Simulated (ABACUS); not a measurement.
Crystal: TeRh.

```
Te Rh
1.0
     3.99000    0.00000    0.00000
    -1.99500    3.45544    0.00000
     0.00000    0.00000    5.66000
Te Rh
2 2
Cartesian
  1.9950 1.1518 4.2450
  0.0000 2.3036 1.4150
  0.0000 0.0000 2.8300
  0.0000 0.0000 0.0000
```

```yaml
Program: ABACUS 3.10.1
Task: single point
Functional: PBE
Potentials_or_basis: PseudoDojo NC SR 0.4.1 PBE standard
Cutoff: 1211 eV
Density_cutoff: 4844 eV
Basis: plane waves
k_mesh: 8 × 8 × 5
Occupations: fermi-dirac, width 0.05 eV
Spin: no spin polarisation
```

On this cell: pressure 6.6 GPa; largest force under 0.003 eV/Å; band gap on the k mesh none (metal or under the smearing width).

The same run follows on a disturbed copy (atoms moved at random, drawn with an rms of 0.05 Å):

```xyz
4
Lattice="3.9900 0.0000 0.0000 -1.9950 3.4554 0.0000 0.0000 0.0000 5.6600" Properties=species:S:1:pos:R:3 pbc="T T T"
Te    2.0229    1.1479    4.2394
Te   -0.0010    2.2737    1.4381
Rh    0.0068    0.0008    2.8023
Rh    0.0011   -0.0527   -0.0126
```

What does the disturbed cell give?

The energy (extrapolated to zero smearing) moves by +3.6 meV/atom; pressure 6.8 GPa; largest force 0.321 eV/Å; band gap on the k mesh none (metal or under the smearing width).

Forces in eV/Å, atoms in the order of the input:
```
Te  -0.194 -0.201  0.017
Te   0.091  0.114 -0.286
Rh   0.043 -0.055  0.267
Rh   0.060  0.142  0.002
```

Stress tensor (GPa, compression positive):
```
 6.71 -0.44 -0.03
-0.44  7.77  0.03
-0.03  0.03  5.77
```

Cost: of two timed runs behind this (PBE single point; inputs of 4 atoms), the shorter took 16 s of wall time and the longer 96 s, on 4 MPI ranks of AMD EPYC 9R45 (Zen 5). Launch command: `OMP_NUM_THREADS=1 mpirun -np 4 abacus > log`. The hosts were shared, so the times are rough.
